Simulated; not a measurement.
# Density of states of SiF4

```yaml
crystal:
  lattice:
    - [-2.70500, 2.70500, 2.70500]
    - [2.70500, -2.70500, 2.70500]
    - [2.70500, 2.70500, -2.70500]
  atoms:
    - { symbol: Si, position: [0.00000, 0.00000, 0.00000] }
    - { symbol: F, position: [0.34400, 0.34400, 0.34400] }
    - { symbol: F, position: [0.65600, 0.00000, 0.00000] }
    - { symbol: F, position: [0.00000, 0.00000, 0.65600] }
    - { symbol: F, position: [0.00000, 0.65600, 0.00000] }
```

The geometry is COD entry 1010134, unchecked; take it as a test cell. It is an old determination, and later ones may differ.

Theory: DFT, PBE, all-electron LAPW, scalar-relativistic.

Sampling and basis: a Γ-centred 7×7×7 k mesh, Fermi–Dirac smearing of 0.02 eV, basis error target 1 meV/atom, no spin polarisation.

States per eV and cell, averaged over 0.4 eV, from -5.5 to -0.1 eV, with energies (bin centres) from the valence-band top; empty bins are left out. The partial columns, the largest 4 alone, are projections on Löwdin-orthogonalised atomic shells (those that the program's projection atoms carry: the occupied ones and, for some elements, an empty d or f shell; other empty shells have no column), summed over atoms of an element. Weights on diffuse s and p shells depend on that basis and aren't pure angular character.

| E (eV) | total | F 2p | Si 3p | F 2s | Si 3s |
| --- | --- | --- | --- | --- | --- |
| -5.4 | 0.07 | 0.05 | 0.00 | 0.01 | 0.01 |
| -5.0 | 4.81 | 3.43 | 0.04 | 0.52 | 0.76 |
| -4.6 | 0.12 | 0.09 | 0.00 | 0.01 | 0.02 |
| -3.4 | 4.25 | 3.54 | 0.51 | 0.16 | 0.00 |
| -3.0 | 6.44 | 5.54 | 0.55 | 0.24 | 0.00 |
| -2.6 | 4.32 | 3.89 | 0.19 | 0.15 | 0.00 |
| -1.8 | 2.44 | 2.34 | 0.06 | 0.01 | 0.00 |
| -1.4 | 11.43 | 10.99 | 0.24 | 0.03 | 0.01 |
| -1.0 | 11.11 | 10.76 | 0.18 | 0.03 | 0.01 |
| -0.6 | 3.57 | 3.55 | 0.00 | 0.00 | 0.00 |
| -0.2 | 11.45 | 11.41 | 0.01 | 0.00 | 0.00 |

Task: Which of the resolved shells contributes most in the top eV of the valence band?

Result: F 2p, with 99 % of all states there; Si 3p follows with 0 %.

Cost: the run behind this (5 atoms in its input) took 97 s on 2 threads of Arm Neoverse V1, with a peak memory of 0.51 GiB. Launch command: `dft run input.yaml --threads 2 --pin off --max-ram 6144MiB --backend cpu --events-out ev --progress --plain --runs-dir out`. The host was shared with other jobs. The program was a development build.
